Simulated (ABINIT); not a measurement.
Ti2C:

```
Ti C
1.0
     1.54070    0.88952    4.81377
    -1.54070    0.88952    4.81377
     0.00000   -1.77905    4.81377
Ti C
2 1
Direct
  0.75450 0.75450 0.75450
  0.24550 0.24550 0.24550
  0.50000 0.50000 0.50000
```

The cell comes from a database or a generator and needn't be the stable form of this composition.

Base run:

```yaml
Program: ABINIT 10.8.3 (patched build)
Functional: AM05
Potentials_or_basis: JTH PAW PBE v2.0
Cutoff: 626 eV
k_mesh: 10 × 10 × 10
Occupations: fermi-dirac, width 0.05 eV
Spin: no spin polarisation
```

Its results: band gap on the k mesh none (metal or under the smearing width); pressure -4.5 GPa; largest force 0.184 eV/Å.

Task: After a change of settings the same cell gave: band gap on the k mesh none (metal or under the smearing width); pressure 4.4 GPa; largest force 0.096 eV/Å. Which change was it?
A. functional from AM05 to SCAN
B. functional from AM05 to WC
C. functional from AM05 to r2SCAN
D. functional from AM05 to LDA

Result: A.

Caveats: the PAW data sets were made with another functional, which shifts forces and pressure a little.

Cost: 11 timed runs behind this (inputs of 3 atoms) needed 4.2 to 16 min of wall time each (median 4.4 min), on one thread of Arm Neoverse V1. For example: WC single point, 4.3 min; r2SCAN single point, 16 min. Launch command: `abinit run.abi > log 2>&1`. Each time covers all that its run computed. The hosts were shared with other jobs, which can slow a run.
